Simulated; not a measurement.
**SrPd: do energies and stresses tell the same story?**

Computed with DFT PBE, scalar-relativistic, plane waves, PAW.

Cutoff 420 eV; k points 10×10×10 on the computed 4-atom cell (Γ-centred); Gaussian smearing, width 0.10 eV; no spin polarisation.

Relaxed cell: Cmcm, a = 4.279 Å, b = 11.399 Å, c = 4.551 Å, α = 90.00°, β = 90.00°, γ = 90.00°, 4 atoms in the primitive cell. Whether it is the stable form of this composition wasn't checked.

Energies at zero smearing and pressures from the stress tensor, at volumes with shape and atoms relaxed:
| V (Å³/atom) | E − E(first) (meV/atom) | P (GPa) |
| --- | --- | --- |
| 24.422 | 0.00 | 6.62 |
| 25.255 | -28.77 | 4.54 |
| 26.087 | -47.53 | 2.77 |
| 26.920 | -57.82 | 1.27 |
| 27.752 | -60.93 | 0.00 |
| 28.585 | -57.99 | -1.07 |
| 29.417 | -49.97 | -1.96 |
| 30.528 | -32.89 | -2.90 |

Check P = −dE/dV between neighbouring volumes, and get the bulk modulus from the pressures alone.

With 1 eV/Å³ = 160.2 GPa:
| middle V (Å³/atom) | −ΔE/ΔV (GPa) | mean P (GPa) |
| --- | --- | --- |
| 24.838 | 5.536 | 5.579 |
| 25.671 | 3.612 | 3.652 |
| 26.503 | 1.980 | 2.016 |
| 27.336 | 0.598 | 0.633 |
| 28.169 | -0.566 | -0.535 |
| 29.001 | -1.543 | -1.516 |
| 29.973 | -2.465 | -2.432 |

The two differ by 0.04 GPa at most. The mean of two end pressures misses the average over a step by about ΔV² P″/12, up to 0.03 GPa here; with that taken off 0.02 GPa remains. Around V = 27.752 Å³/atom, the two neighbours give B = −V ΔP/ΔV = 27.752 × 2.34 / 1.665 = 38.9 GPa, against B0 = 38.5 GPa from the Birch–Murnaghan fit of the energies.

Cost: 9 runs of about 19 core-minutes in all, on AMD EPYC 7R13 Processor (Zen 3) (shared hosts).